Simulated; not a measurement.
AlP: moving Al off its site

AlP, P6_3mc, a = 3.888 Å, c = 6.381 Å. This isn't the usual stable structure of the compound. The program: PBE, PAW, 420 eV, Γ-centred 12×12×4 mesh on 4 atoms, Gaussian smearing 0.05 eV; no spin polarisation.

```
Al P
1.0
     3.88762    0.00000    0.00000
    -1.94381    3.36678    0.00000
     0.00000    0.00000    6.38084
Al P
2 2
Direct
  0.33333 0.66667 0.00005
  0.66667 0.33333 0.50005
  0.33333 0.66667 0.37495
  0.66667 0.33333 0.87495
```

Atom 1 (Al) moves by x along the unit vector (0.707, -0.707, 0.000), with its periodic images; all else is held. y is the free energy of the cell over the start, F the force along the path summed over the moved atoms.

| x (Å) | y (meV) | F (eV/Å) |
| --- | --- | --- |
| -0.300 | ? | ? |
| -0.240 | 239.8 | 1.88 |
| -0.180 | 139.1 | 1.47 |
| -0.120 | 63.8 | 1.03 |
| -0.060 | 16.5 | 0.54 |
| 0.000 | 0.0 | 0.00 |
| 0.120 | 73.0 | -1.26 |
| 0.180 | 170.2 | -2.00 |
| 0.240 | 314.2 | -2.82 |
| 0.300 | 510.6 | -3.74 |

**Question.** Fit y = c2 x² + c3 x³ + c4 x⁴ to the energies of the other rows, give the force constant, and predict energy and force of the missing row.

**Answer.** Least squares on the rows shown. y = 4718.1 x² + 2692.8 x³ + 1625.1 x⁴. The force constant is 2 c2 = 9.44 eV/Å² (for all images moving together, not for a lone atom). The force −dy/dx at the missing row is 2.28 eV/Å (computed 2.24). At x = -0.300 the fit asked for gives 365.1 meV. The run gave 363.4 meV, so the fit is 1.7 meV too high, a small miss on the scale of the series.

Cost: 10 runs of about 3.3 core-minutes in all, on Intel Xeon Platinum 8488C (Sapphire Rapids) (shared hosts).